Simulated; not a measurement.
## CuF2 under changes of volume

One of the cells (16.882 Å³/atom); the others are scaled copies at fixed shape and fractional positions:

```
CELL_PARAMETERS angstrom
3.74701 0.00000 0.00000
0.00000 3.74701 0.00000
0.00000 0.00000 3.60731
ATOMIC_POSITIONS crystal
Cu 0.00000 0.00000 0.00000
F 0.00000 0.50000 0.00000
F 0.50000 0.00000 0.00000
```

The cell comes from a database or a generator and needn't be the stable form of this composition.

| Item | Value |
| --- | --- |
| Program | unnamed code |
| Functional | PBEsol |
| Potentials or basis | built-in PAW |
| Cutoff | 420 eV (not typed: the program's choice for these potentials) |
| k mesh | 7 × 7 × 7 |
| Occupations | fermi-dirac, width 0.05 eV |
| Spin | no spin polarisation |

```tsv
volume (Å³/atom)	energy over the lowest point (meV/atom)	pressure (GPa)
15.869	1.20	1.5
16.207	0.00	-0.2
16.545	2.13	-1.7
16.882	7.29	-3.1
17.220	?	?
17.558	25.32	-5.3
17.895	37.64	-6.3
```

Problem. What does the run at 17.220 Å³/atom give?

Solution. Energy over the lowest point 15.11 meV/atom; pressure -4.3 GPa.

Worked out: A Birch-Murnaghan fit of order 3 (a polynomial in V^(-2/3)) to the other rows has its minimum at 16.15 Å³/atom with B0 = V·E''(V) = 77 GPa and B' = 4.4 at fixed shape and positions, which overstates the stiffness. It gives 15.11 meV/atom at 17.220 Å³/atom, against the run's 15.11, and -dE/dV = -4.3 GPa, against -4.3.

Energies are extrapolated to zero smearing.

Caveats: an odd number of electrons without spin polarisation forces a metal; a magnetic or distorted state may lie lower; the run has no spin polarisation; the PAW data sets come from PBE, with cores solved anew for the run's functional, which leaves a small shift of forces and pressure.

Run times: 7 timed runs behind this (PBEsol single point; inputs of 3 atoms) took 2 to 3.2 s of wall time each (median 2.3 s), on one thread of Intel Xeon at 2.3 GHz. Launch command: `dft run input.yaml --threads 1 --pin off --max-ram 3584MiB --backend cpu --events-out ev --progress --plain --runs-dir out`. The hosts were shared, and the program was a development build.
